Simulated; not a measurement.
Choice of functional: K

```
K
1.0
    -2.69756    2.69756    2.69756
     2.69756   -2.69756    2.69756
     2.69756    2.69756   -2.69756
K
1
Direct
  0.00000 0.00000 0.00000
```

Structure from Materials Project entry mp-58 (possibly hypothetical), not relaxed further.

One fixed cell is solved with several functionals by all-electron LAPW, scalar-relativistically. A positive pressure means that the functional wants a larger cell.

Sampling and basis: a Γ-centred 10×10×10 k mesh, Fermi–Dirac smearing of 0.05 eV, basis error target 0.5 meV/atom, no spin polarisation.

```
setting  P (GPa)  lowest level at Γ above −25 eV, from the valence-band top or, without a gap, the Fermi level (eV)
 PBEsol        ?                                                                                             -15.55
    LDA    -0.61                                                                                             -15.56
 r²SCAN    -0.08                                                                                                  ?
    PBE    -0.19                                                                                             -15.62
```

**Question.** Fill in "P (GPa)" for the row "PBEsol".

**Answer.** -0.31.

**Question.** Fill in "lowest level at Γ above −25 eV, from the valence-band top or, without a gap, the Fermi level (eV)" for the row "r²SCAN".

**Answer.** -16.32.

Time and hardware: 4 timed runs behind this took 2.4 to 3.6 s of wall time each, on one thread of Arm Neoverse V1 (where recorded). Launch command: `dft run input.yaml --threads 1 --pin off --max-ram 2048MiB --backend cpu --events-out ev --progress --plain --runs-dir out`. Some hosts were shared, and the program was a development build.
